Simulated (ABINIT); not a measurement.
Input of an ABINIT 10.8.3 (patched build) run:

Contents of run.abi:

```
ndtset 2

pp_dirpath "./"
pseudos "Ru.LDA_PW-JTH.xml, Si.LDA_PW-JTH.xml"

acell 4.70859538 4.70859538 4.70859538 Angstrom
rprim
     1.0000000000     0.0000000000     0.0000000000
     0.0000000000     1.0000000000     0.0000000000
     0.0000000000     0.0000000000     1.0000000000
ntypat 2
znucl 44 14
natom 8
typat 1 1 1 1 2 2 2 2
xred
     0.1294055100     0.1294055100     0.1294055100
     0.3705944900     0.8705944900     0.6294055100
     0.6294055100     0.3705944900     0.8705944900
     0.8705944900     0.6294055100     0.3705944900
     0.8375777300     0.8375777300     0.8375777300
     0.6624222700     0.1624222700     0.3375777300
     0.3375777300     0.6624222700     0.1624222700
     0.1624222700     0.3375777300     0.6624222700

ecut 15.0
pawecutdg 30.0

ixc 7

occopt 3
tsmear 0.05 eV

nstep 100

iomode 3
prtwf 0
prteig 0
prtebands 0
prtden1 1
prtvha1 1
prtvclmb1 1
prtpot1 1

kptopt1 1
ngkpt1 6 6 6
nshiftk1 1
shiftk1 0.0 0.0 0.0
nband1 48
tolvrs1 1.0e-9

iscf2 -2
getden2 1
nband2 54
nbdbuf2 4
tolwfr2 1.0e-11
kptopt2 -5
ndivsm2 5
prteig2 1
kptbounds2
     0.0000000000     0.0000000000     0.0000000000
     0.0000000000     0.5000000000     0.0000000000
     0.5000000000     0.5000000000     0.0000000000
     0.0000000000     0.0000000000     0.0000000000
     0.5000000000     0.5000000000     0.5000000000
     0.0000000000     0.5000000000     0.0000000000
```

Potentials or basis: JTH PAW LDA v2.0.

The run is started by

```sh
$ abinit run.abi > log 2>&1
```

Problem. What does it give for the band gap on the k mesh?

Solution. 0.24 eV, indirect (least direct gap 0.31 eV).

Problem. Estimate the pressure.

Solution. -6.7 GPa.

Problem. Estimate the largest force.

Solution. 0.081 eV/Å.

Levels at the corners of the path, in eV from the valence-band top:
```
point  band 38  band 39  band 40  band 41  band 42  band 43
    Γ    -0.48    -0.30    -0.30     1.01     1.01     1.01
    X    -0.90    -0.14    -0.14     0.28     0.28     2.27
    M    -1.68    -0.85    -0.85     1.04     1.04     1.48
    Γ    -0.48    -0.30    -0.30     1.01     1.01     1.01
    R    -1.07    -1.07    -1.07     0.67     0.67     0.67
    X    -0.90    -0.14    -0.14     0.28     0.28     2.27
```

As with any semilocal functional, this LDA gap is likely too small.

Timing: the LDA band structure behind this (8 atoms in its input) took 7.3 min on one thread of Arm Neoverse V2. The host was shared with other jobs.
